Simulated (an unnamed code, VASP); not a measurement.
One calculation of ZrH2, two programs

Contents of INCAR:

```
SYSTEM = ZrH2
ALGO = Normal
EDIFF = 1E-7
ENCUT = 520
GGA = PE
ISIF = 2
ISMEAR = -1
LASPH = .TRUE.
LCHARG = .FALSE.
LREAL = .FALSE.
LWAVE = .FALSE.
NBANDS = 14
NELM = 100
PREC = Accurate
SIGMA = 0.05
```

Contents of KPOINTS:

```
k-points
0
G
  10 10 10
  0 0 0
```

The input POSCAR:

```
ZrH2
1.0
    0.0000000000      2.4409289647      2.4409289647
    2.4409289647      0.0000000000      2.4409289647
    2.4409289647      2.4409289647      0.0000000000
Zr H
1 2
Direct
    0.0000000000      0.0000000000      0.0000000000
    0.2500000000      0.2500000000      0.2500000000
    0.7500000000      0.7500000000      0.7500000000
```

Contents of input.yaml:

```yaml
crystal:
  lattice:
    - [0.0, 2.4409289647, 2.4409289647]
    - [2.4409289647, 0.0, 2.4409289647]
    - [2.4409289647, 2.4409289647, 0.0]
  atoms:
    - { symbol: Zr, position: [0.0, 0.0, 0.0] }
    - { symbol: H, position: [0.25, 0.25, 0.25] }
    - { symbol: H, position: [0.75, 0.75, 0.75] }
hamiltonian:
  xc: pbe
  pseudopotentials: { kind: paw }
kpoints:
  mp_grid: { grid: [10, 10, 10] }
scf:
  occupations: { method: fermi_dirac, width: 0.05 }
output:
  forces: true
  stress: true
  eigenvalues: true
```

Change from the starting cell: volume scaled by 1.04.

Alike in both runs: task single point; functional PBE; k mesh 10 × 10 × 10; occupations fermi-dirac, width 0.05 eV; no spin polarisation.

```csv
,VASP,unnamed code
version,VASP 6.6.1,unnamed code
potentials or method,"VASP PAW PBE potentials, release 64 (Zr_sv, H)",unnamed-code PAW
plane-wave cutoff (eV),520,420
valence electrons in the cell,14,14
```

|  | VASP | unnamed code | unnamed code less VASP |
| --- | --- | --- | --- |
| gap on the k mesh at the Fermi level (eV) | none | none | - |
| pressure (GPa) | -5.6 | -5.6 | +0.02 |

A gap of «none» marks a metal or a gap that the smearing closes.

How long it took:

|  | VASP | unnamed code |
| --- | --- | --- |
| wall time | not given | 0.64 s |
| run on | 1 core | 2 threads |
| processor | Intel Xeon Platinum 8488C (Sapphire Rapids) | Arm Neoverse V1 |
| launch command | `mpirun -np 1 vasp_std > vasp.out` | `dft run input.yaml --threads 2 --pin off --max-ram 5120MiB --backend cpu --events-out ev --progress --plain --runs-dir out` |

Each run was timed once on a shared host, so it is rough. A run may also have computed things that aren't shown. The unnamed code was a development build.
